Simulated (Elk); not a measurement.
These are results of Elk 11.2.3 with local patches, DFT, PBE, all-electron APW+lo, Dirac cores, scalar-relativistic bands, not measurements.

Each compound is held at the geometry listed; prototypes and MP cells needn't be known phases (conventional cell, sites, settings):

KBr: Fm-3m, a = 6.58 Å, b = 6.58 Å, c = 6.58 Å, α = 90.00°, β = 90.00°, γ = 90.00°; K 4a (0.000 0.000 0.000), Br 4b (0.500 0.000 0.000); COD 1010046, reported, may be off; 7×7×7 k mesh, smearing 0.014 eV, no spin
RbBr: Fm-3m, a = 6.91 Å, b = 6.91 Å, c = 6.91 Å, α = 90.00°, β = 90.00°, γ = 90.00°; Rb 4a (0.000 0.000 0.000), Br 4b (0.500 0.000 0.000); MP-relaxed cell mp-22867; 7×7×7 k mesh, smearing 0.014 eV, no spin
LiBr: Fm-3m, a = 5.45 Å, b = 5.45 Å, c = 5.45 Å, α = 90.00°, β = 90.00°, γ = 90.00°; Li 4a (0.000 0.000 0.000), Br 4b (0.500 0.000 0.000); MP-relaxed cell mp-23259; 9×9×9 k mesh, smearing 0.014 eV, no spin
CsBr: Fm-3m, a = 7.32 Å, b = 7.32 Å, c = 7.32 Å, α = 90.00°, β = 90.00°, γ = 90.00°; Cs 4a (0.000 0.000 0.000), Br 4b (0.500 0.000 0.000); MP-relaxed cell mp-571222; 7×7×7 k mesh, smearing 0.027 eV, no spin

Spin–orbit coupling is left out, though it moves levels of the heavy atoms by tenths of an eV or more.

The table gives the Br 3p3/2 Kohn–Sham level below the valence-band top.

```csv
compound,level,sphere charge
KBr (Fm-3m),162.71 eV,33.54 e in 2.40 bohr
RbBr (Fm-3m),162.62 eV,33.53 e in 2.40 bohr
LiBr (Fm-3m),163.41 eV,33.56 e in 2.40 bohr
CsBr (Fm-3m),162.55 eV,33.52 e in 2.40 bohr
```

Timing: 4 timed runs behind this (inputs of 2 atoms) took 32 s to 2.1 min of wall time each, on one thread of Arm Neoverse N1 or Arm Neoverse V2 (where recorded). Launch command of the longest: `OMP_NUM_THREADS=1 elk`. Some hosts were shared with other jobs.
